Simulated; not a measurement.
# ZrB: energy and pressure over a range of volumes

One table from this session's results is given with a row withheld; the runs are named, their logs left out.

Computed with an electronic-structure code (DFT PBE, scalar-relativistic, unless a step's input says otherwise).

**Starting point**

It takes space group Fm-3m (No. 225, cubic). Conventional cell: a = 4.650 Å, b = 4.650 Å, c = 4.650 Å, α = 90.00°, β = 90.00°, γ = 90.00°. Zr (site symmetry m-3m) has 6 B at 2.33 Å as nearest neighbours. Around B (site symmetry m-3m) lie 6 Zr at 2.33 Å.

As a file:

```xyz
2
Lattice="0.0000 2.3250 2.3250 2.3250 0.0000 2.3250 2.3250 2.3250 0.0000" Properties=species:S:1:pos:R:3 pbc="T T T"
Zr    0.0000    0.0000    0.0000
B     2.3250    2.3250    2.3250
```

The cell comes from a crystallographic database entry that wasn't checked; take it as a given geometry, which may be far from equilibrium.

Atoms are numbered in the order of the input: Zr1, B2.

Set-up of the first run:

input.yaml

```yaml
crystal:
  lattice:
    - [0.0, 2.2779414499, 2.2779414499]
    - [2.2779414499, 0.0, 2.2779414499]
    - [2.2779414499, 2.2779414499, 0.0]
  atoms:
    - { symbol: Zr, position: [0.0, 0.0, 0.0] }
    - { symbol: B, position: [0.5, 0.5, 0.5] }
kpoints:
  mp_grid: { grid: [14, 14, 14] }
scf:
  occupations: { method: fermi_dirac, width: 0.05 }
hamiltonian:
  xc: pbe
  pseudopotentials: { kind: all_electron, lapw: { basis_error: 0.0005 } }
output:
  forces: true
  stress: true
  eigenvalues: true
```

Among the steps run: Volume × 0.9405, LAPW; Volume × 0.9405, PAW; Volume × 0.9405, crystal datasets; Volume × 0.98, LAPW; Volume × 0.98, PAW; Volume × 1.02, LAPW; Volume × 1.02, PAW; Volume × 1.06, LAPW; Volume × 1.06, PAW; Volume × 1.06, crystal datasets.

One table of the session follows, with a row left open; its other results are not shown here.

```
          method  volume (Å³/atom)  pressure (GPa)
            LAPW            11.820           54.10
            LAPW            12.317           40.79
            LAPW            12.568           34.84
            LAPW            12.819           29.39
            LAPW            13.322           19.80
             PAW            11.820           54.05
             PAW            12.317               ?
             PAW            12.568           34.80
             PAW            12.819           29.34
             PAW            13.322           19.75
crystal datasets            11.820           54.10
crystal datasets            12.568           34.85
crystal datasets            13.322           19.80
```

Q: Estimate the row for PAW, 12.317 from the others.

As computed: pressure (GPa): 40.75. In the column «pressure (GPa)» it lies between crystal datasets, 12.568 (34.85) and LAPW, 12.317 (40.79).

To keep in mind: Warnings in the runs' records: gradients without spin orbit, crystal datasets made.

Cost: 13 timed runs behind this (inputs of 2 atoms) took 2.7 to 19 s of wall time each (median 8 s), on one thread (processor not recorded). The program was a development build.
